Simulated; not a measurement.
KNi2S2:

```xyz
5
Lattice="-1.8955 1.8955 6.4145 1.8955 -1.8955 6.4145 1.8955 1.8955 -6.4145" Properties=species:S:1:pos:R:3 pbc="T T T"
Ni    1.8955    0.0000    3.2073
Ni    0.0000    1.8955    3.2073
K     0.0000    0.0000    0.0000
S     0.0000    0.0000    8.2106
S     0.0000    0.0000    4.6184
```

Alike in all runs: program unnamed; functional PBE; potentials or basis built-in PAW; cutoff 420 eV (not typed: the program's choice for these potentials); k mesh 10 × 10 × 10; occupations fermi-dirac, width 0.05 eV.

The same cell was started in several ways:

```tsv
start	free energy over the lowest (meV/atom)	net moment (μB)	site or absolute moments (μB)	gap
no spin polarisation	24.5	-	-	none (metal or under the smearing width)
collinear spin, random start of up to 1.15 μB	0.0	2.52	Ni +0.98; K +0.01; S +0.20	none (metal or under the smearing width)
collinear spin, antiferromagnetic start of up to 1 μB	0.0	-2.52	Ni -0.98; K -0.01; S -0.20	none (metal or under the smearing width)
collinear spin, ferromagnetic start of up to 1 μB	0.0	2.52	Ni +0.98; K +0.01; S +0.20	none (metal or under the smearing width)
collinear spin, ferrimagnetic start of up to 1 μB	0.0	2.52	Ni +0.98; K +0.01; S +0.20	none (metal or under the smearing width)
```

Allowing spin polarisation gains 24 meV/atom. A still lower state may exist.

Caveats: the cell is far from rest, so the order of the states can change on relaxing; forces of over 1 eV/Å show positions far from the minimum, so gaps and moduli don't describe the material at rest; the starting moments weren't kept (some runs).

Run times: 5 timed runs behind this (PBE single point; inputs of 5 atoms) took 11 to 77 s of wall time each (median 70 s), on 2 threads of Arm Neoverse V1. Launch command: `dft run input.yaml --threads 2 --pin off --max-ram 5632MiB --backend cpu --events-out ev --progress --plain --runs-dir out`. The hosts were shared, so the times are rough. The program was a development build.
